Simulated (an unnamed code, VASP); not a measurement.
**GaN in VASP and in the unnamed code**

Contents of INCAR:

```
PREC     = Accurate       # precision mode
ENCUT    = 520            # plane-wave cutoff, eV
EDIFF    = 1E-6           # SCF threshold, eV
ISMEAR   = 0              # smearing method
SIGMA    = 0.03           # smearing width, eV
LREAL    = False          # projectors in reciprocal space
LASPH    = True           # aspherical terms in the spheres
NELM     = 80             # most SCF steps
ALGO     = Fast           # electronic algorithm
ISIF     = 2              # what is computed and relaxed
LWAVE    = False          # write WAVECAR
LCHARG   = True           # write CHGCAR
GGA      = PS             # functional
LELF     = True           # ELF
LVHAR    = True         
NBANDS   = 16             # bands
```

Contents of KPOINTS:

```
Automatic mesh
0
Gamma
  14 14 14
```

Contents of POSCAR:

```
GaN
1.0
    0.0000000000      2.1352350000      2.1352350000
    2.1352350000      0.0000000000      2.1352350000
    2.1352350000      2.1352350000      0.0000000000
Ga N
1 1
Direct
    0.0000000000      0.0000000000     -0.0702498788
    0.5000000000      0.5000000000      0.5000000000
```

Input for the unnamed code:

```yaml
crystal:
  lattice:
    - [0.0, 2.135235, 2.135235]
    - [2.135235, 0.0, 2.135235]
    - [2.135235, 2.135235, 0.0]
  atoms:
    - { symbol: Ga, position: [0.0, 0.0, -0.0702498788] }
    - { symbol: "N", position: [0.5, 0.5, 0.5] }
basis:
  ecutwfc: 420
kpoints:
  mp_grid: { grid: [14, 14, 14] }
hamiltonian:
  xc: pbesol
scf:
  occupations: { method: gaussian, width: 0.03 }
output:
  forces: true
  stress: true
  eigenvalues: true
```

Alike in both runs: task single point; functional PBEsol; k mesh 14 × 14 × 14; occupations gaussian, width 0.03 eV; no spin polarisation.

|  | VASP | unnamed code |
| --- | --- | --- |
| version | VASP 6.6.1 | unnamed code |
| potentials or method | VASP PAW PBE potentials, release 64 (Ga_d, N) | scalar-relativistic, plane waves, PAW |
| plane-wave cutoff (eV) | 520 | 420 |
| valence electrons in the cell | 18 | 18 |

VASP gave:

* gap on the k mesh at the Fermi level (eV): 0.39
* least direct gap on the mesh (eV): 2.25
* pressure (GPa): -2.8
* largest component of the traceless stress (GPa): 5.99
* rms of the force components (eV/Å): 0.267

Problem. Which values does the unnamed code return?

Solution. gap on the k mesh at the Fermi level (eV): 0.40; least direct gap on the mesh (eV): 2.23; pressure (GPa): -3.0; largest component of the traceless stress (GPa): 6.07; rms of the force components (eV/Å): 0.274.

Atom by atom the forces differ by 0.007 eV/Å (rms over components). The functional is the same, so the differences come from potentials, cutoffs and numerics.

Caveats: the PAW data sets were made with another functional, which shifts forces and pressure a little (VASP). A k mesh can miss the band edges.

Run times:

- unnamed code: 5.2 s of wall time on 1 thread (processor not recorded), started by `dft run input.yaml --threads 1 --pin off --max-ram 1228MiB --backend cpu --events-out ev --progress --plain --runs-dir out`.

Each time is that of a single run on a shared host, so it is rough. A time includes anything else that the run computed. The unnamed code was a development build.
